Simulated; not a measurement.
The system is FeI2.

```xyz
3
Lattice="4.0400 0.0000 0.0000 -2.0200 3.4987 0.0000 0.0000 0.0000 6.7500" Properties=species:S:1:pos:R:3 pbc="T T T"
I     2.0200    1.1662    5.0625
I     0.0000    2.3325    1.6875
Fe    0.0000    0.0000    0.0000
```

| Quantity | Value |
| --- | --- |
| Program | unnamed code |
| Task | relaxation of cell and atoms |
| Functional | PBEsol |
| Potentials or basis | built-in PAW |
| Cutoff | 420 eV (not typed: the program's choice for these potentials) |
| k mesh | 8 × 8 × 4 |
| Occupations | fermi-dirac, width 0.05 eV |
| Spin | collinear spin, ferromagnetic start |
| Starting moments | [0.0, 0.0, 3.0] μB |
| Hubbard terms | Fe d U = 1 eV |

At the start: volume 31.80 Å³/atom.

**Question.** How do energy, volume and symmetry change on relaxing?

**Answer.** It ends after 14 steps and the volume is 31.20 Å³/atom (-1.9 %); space group C2/m (No. 12, to 0.05 Å); moment 4.00 μB per cell.

The path:
```
step  energy change (eV)  largest force (eV/Å)  volume (Å³)
   1              0.0000                0.6589        95.41
   2             -0.0401                0.5312        95.15
   3             -0.0885                0.0435        93.46
   4             -0.0914                0.0166        92.71
   5             -0.0919                0.0139        93.25
   6             -0.0921                0.0011        93.19
   7             -0.0917                0.0012        93.19
   8             -0.1217                0.0372        93.19
   9             -0.1222                0.0700        94.24
  10             -0.1233                0.0100        93.74
  11             -0.1233                0.0066        93.74
  12             -0.1234                0.0012        93.60
  13             -0.1235                0.0012        93.60
  14             -0.1235                0.0012        93.60
```

Final structure:
```
CELL_PARAMETERS angstrom
3.94784 0.00000 0.00000
-1.97392 3.46415 0.00509
0.00000 0.00981 6.84405
ATOMIC_POSITIONS crystal
I 0.66837 0.33674 0.76734
I 0.33163 0.66326 0.23266
Fe 0.00000 0.00000 0.00000
```

Caveat: the magnetic or orbital state may not be the lowest; the plane-wave basis is chosen anew once the cell has moved, so the energies of steps on either side of that aren't comparable; this functional lacks dispersion, which binds the layers, so the pressure and a relaxed spacing across them are unreliable; the PAW data sets come from PBE, with cores solved anew for the run's functional, which leaves a small shift of forces and pressure.

Run time: the PBEsol+U cell relaxation behind this (3 atoms in its input) took 3.4 min of wall time on 2 threads of Intel Xeon 6975P-C (Granite Rapids), with a peak memory of 2 GiB. Command: `dft run input.yaml --threads 2 --pin off --max-ram 5632MiB --backend cpu --events-out ev --progress --plain --runs-dir out`. The host was shared, so the time is rough. The program was a development build.
